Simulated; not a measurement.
Molecular dynamics on a 2×2×2 supercell (16 atoms) of SnS (Fm-3m), relaxed with r2SCAN+rVV10. Forces come from PBE in a PAW code: a Langevin thermostat at fixed volume, 450 K, steps of 1.5 fs. Computed, non-magnetic; the trajectory is short and the cell small, so nothing here is a converged average.

```yaml
crystal:
  lattice:
    - [0.0, 5.7768566579, 5.7768566579]
    - [5.7768566579, 0.0, 5.7768566579]
    - [5.7768566579, 5.7768566579, 0.0]
  atoms:
    - { symbol: Sn, position: [0.25, 0.25, 0.25] }
    - { symbol: S, position: [0.0, 0.0, 0.0] }
    - { symbol: Sn, position: [0.25, 0.25, 0.75] }
    - { symbol: S, position: [0.0, 0.0, 0.5] }
    - { symbol: Sn, position: [0.25, 0.75, 0.25] }
    - { symbol: S, position: [0.0, 0.5, 0.0] }
    - { symbol: Sn, position: [0.25, 0.75, 0.75] }
    - { symbol: S, position: [0.0, 0.5, 0.5] }
    - { symbol: Sn, position: [0.75, 0.25, 0.25] }
    - { symbol: S, position: [0.5, 0.0, 0.0] }
    - { symbol: Sn, position: [0.75, 0.25, 0.75] }
    - { symbol: S, position: [0.5, 0.0, 0.5] }
    - { symbol: Sn, position: [0.75, 0.75, 0.25] }
    - { symbol: S, position: [0.5, 0.5, 0.0] }
    - { symbol: Sn, position: [0.75, 0.75, 0.75] }
    - { symbol: S, position: [0.5, 0.5, 0.5] }
kpoints:
  mp_grid: { grid: [2, 2, 2] }
hamiltonian:
  xc: pbe
scf:
  occupations: { method: fermi_dirac, width: 0.039 }
md:
  ensemble: nvt_langevin
  temperature: 450
  timestep: 1.5
  n_steps: 20
  initial_velocities: maxwell_boltzmann
  seed: 2001
```

Run as `dft run input.yaml --threads 4 --pin off --max-ram 3686MiB --backend cpu --events-out ev --progress --plain --runs-dir out`. It took 80 s on 4 threads of Arm Neoverse V1 (shared host), load about 0.8 per core; peak host memory 1.4 GiB.

```tsv
step	t (fs)	T (K)	free energy F from step 0 (meV/atom)	kinetic energy (meV/atom)	largest force (eV/Å)
0	0	422	0.0	54.5	0.00
1	1.5	458	0.1	59.2	0.04
2	3	463	0.3	59.8	0.09
3	4.5	475	0.6	61.4	0.14
4	6	446	1.1	57.6	0.18
5	7.5	408	1.7	52.8	0.22
6	9	376	2.3	48.6	0.25
7	10.5	400	3.1	51.8	0.29
8	12	399	4.0	51.6	0.32
9	13.5	392	5.0	50.7	0.36
10	15	365	6.0	47.2	0.40
11	16.5	359	7.1	46.5	0.43
12	18	386	8.4	49.8	0.48
13	19.5	377	9.7	48.7	0.52
14	21	363	11.1	47.0	0.56
15	22.5	338	12.4	43.6	0.60
16	24	314	13.8	40.6	0.64
17	25.5	274	15.2	35.4	0.68
18	27	264	16.6	34.1	0.71
19	28.5	255	17.9	33.0	0.73
20	30	262	19.3	33.9	0.74
```

The temperature starts at 422 K, is lowest at step 19 (255 K, 28.5 fs) and ends at 262 K. The thermostat hasn't had time to restore it. The atoms start on their lattice sites with kinetic energy alone, so much of it first passes into potential energy. By the last step the atoms have moved 0.12 Å in the root mean square, the drift of the whole cell taken out, 0.22 Å at most.

Positions (Å) and forces (eV/Å) at step 20:
```
Sn   2.902   2.831   2.847    -0.156   0.148   0.099
S   -0.059  -0.001   0.042     0.309   0.401  -0.092
Sn   5.793   5.838   2.819     0.016   0.013   0.225
S    2.793   2.970   0.097     0.209  -0.277  -0.243
Sn   5.758   2.924   5.758     0.028   0.047   0.238
S    2.924   0.026   2.720    -0.337  -0.230   0.183
Sn   8.770   5.747   5.757    -0.444   0.090   0.066
S    5.938   2.854   2.885    -0.578   0.276  -0.102
Sn   2.841   5.790   5.783     0.249  -0.064  -0.124
S   -0.024   2.961   2.848     0.288  -0.285  -0.046
Sn   5.807   8.630   5.870     0.038   0.150  -0.234
S    2.781   5.647   2.741     0.426   0.475   0.101
Sn   5.824   5.788   8.642    -0.029  -0.137  -0.168
S    2.884   2.895   5.813    -0.134   0.148   0.092
Sn   8.639   8.644   8.662     0.308  -0.041  -0.084
S    5.795   5.989   5.762    -0.191  -0.714   0.092
```
